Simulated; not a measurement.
# CsCuO: computed properties

Method: DFT r2SCAN, scalar-relativistic, plane waves, PAW.

Settings: cutoff 500 eV, Γ-centred mesh 6×6×6 on the computed 6-atom cell, Gaussian smearing of 0.02 eV; no spin polarisation.

The structure is relaxed at this level of theory with its symmetry kept. Whether it is the stable form of this composition wasn't checked.

```cif
data_structure
_symmetry_space_group_name_H-M 'Cmcm'
_symmetry_Int_Tables_number 63
_cell_length_a 5.9652
_cell_length_b 10.5379
_cell_length_c 4.9819
_cell_angle_alpha 90.000
_cell_angle_beta 90.000
_cell_angle_gamma 90.000
_cell_volume 313.16
loop_
_atom_site_label
_atom_site_type_symbol
_atom_site_symmetry_multiplicity
_atom_site_Wyckoff_symbol
_atom_site_fract_x
_atom_site_fract_y
_atom_site_fract_z
_atom_site_occupancy
Cs1 Cs 4 c 0.00000 0.31309 0.25000 1
Cu1 Cu 4 a 0.00000 0.00000 0.00000 1
O1 O 4 c 0.50000 0.37474 0.25000 1
```

```
Space group                                                                                                                                 : Cmcm (No. 63)
Volume per atom                                                                                                                             : 26.10 Å³
Formation energy from the elements' standard states (uncorrected)                                                                           : -1.073 eV/atom
Generalised Kohn–Sham band gap                                                                                                              : 1.29 eV, indirect from Γ to (-0.109, 0.109, 0.000) (the valley at (0.000, 0.179, 0.000) lies within 0.03 eV, so the order isn't resolved)
Löwdin character of the top 1 eV of the valence band                                                                                        : Cu 3d 54 %, O 2p 37 %
Electron masses at the edge by Cartesian direction of the standard setting (m_e; degenerate bands sorted by energy; no spin-orbit coupling) : x: 3.0; y: 0.50; z: 0.32
Hole masses at the edge by Cartesian direction of the standard setting (m_e; degenerate bands sorted by energy; no spin-orbit coupling)     : x: 6.4; y: 4.7; z: 0.28
Bulk modulus                                                                                                                                : 21.9 GPa
Its pressure derivative                                                                                                                     : 2.4
Bader charges (e)                                                                                                                           : Cs (2 in the cell) 0.80, Cu (2 in the cell) 0.41, O (2 in the cell) -1.21
```

Spin-orbit coupling is left out, which matters for the bands of heavy elements.

A ferromagnetic start lost its moments in a first run, so spin was left out; other magnetic orders weren't tried.

Cost: 8 runs of about 11 core-minutes in all, on Intel Xeon Platinum 8559C (Emerald Rapids) (shared hosts).